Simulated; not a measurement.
## Cu3Pt: the effect of functional

Crystal: Cu3Pt.

```
CELL_PARAMETERS angstrom
3.78276 0.00000 0.00000
0.00000 3.78276 0.00000
0.00000 0.00000 3.78276
ATOMIC_POSITIONS crystal
Pt 0.00000 0.00000 0.00000
Cu 0.50000 0.50000 0.00000
Cu 0.50000 0.00000 0.50000
Cu 0.00000 0.50000 0.50000
```

The cell isn't the ideal one: volume scaled by 1.06.

Alike in all runs:

| Quantity | Value |
| --- | --- |
| Program | unnamed code |
| Task | single point |
| Potentials or basis | built-in PAW |
| k mesh | 7 × 7 × 7 |
| Occupations | fermi-dirac, width 0.05 eV |
| Spin | no spin polarisation |

```tsv
functional	cutoff	pressure (GPa)
LDA	420 eV (not typed: the program's choice for these potentials)	-19.6
PBEsol	420 eV (not typed: the program's choice for these potentials)	?
r2SCAN	500 eV (not typed: the program's choice for these potentials)	-12.0
```

What does the run with functional PBEsol give?

Pressure -14.4 GPa.

Caveats: the PAW data sets come from PBE, with cores solved anew for the run's functional, which leaves a small shift of forces and pressure.

Wall time of the runs with 4 atoms in the input: LDA single point, 3.3 s; PBEsol single point, 3.7 s; r2SCAN single point, 5 s. They ran on one thread of Intel Xeon at 2.3 GHz. Each time covers all that its run computed. The hosts were shared with other jobs. The program was a development build.
